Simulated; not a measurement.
TePd: the effect of functional

Crystal: TePd.

```
Te Pd
1.0
     4.20674    0.00000    0.00000
    -2.10337    3.64314    0.00000
     0.00000    0.00000    5.74654
Te Pd
2 2
Direct
  0.66667 0.33333 0.75000
  0.33333 0.66667 0.25000
  0.00000 0.00000 0.50000
  0.00000 0.00000 0.00000
```

The cell isn't the ideal one: volume scaled by 1.04.

Alike in all runs:

* Program: an electronic-structure code
* Task: single point
* Potentials or basis: built-in PAW
* k mesh: 7 × 7 × 5
* Occupations: fermi-dirac, width 0.05 eV
* Spin: no spin polarisation

Task: One run gave: pressure -4.7 GPa. Which functional did it use?
A. LDA
B. PBEsol
C. r2SCAN

Result: B.

| functional | cutoff | pressure (GPa) |
| --- | --- | --- |
| LDA | 420 eV (not typed: the program's choice for these potentials) | -7.2 |
| PBEsol | 420 eV (not typed: the program's choice for these potentials) | -4.7 |
| r2SCAN | 500 eV (not typed: the program's choice for these potentials) | -1.2 |

Caveats: the PAW data sets come from PBE, with cores solved anew for the run's functional, which leaves a small shift of forces and pressure.

Wall time of the runs with 4 atoms in the input: LDA single point, 5.1 s; PBEsol single point, 5.4 s; r2SCAN single point, 8.6 s. They ran on one thread of Intel Xeon at 2.3 GHz. This isn't a like-for-like benchmark. The hosts were shared, and the program was a development build.
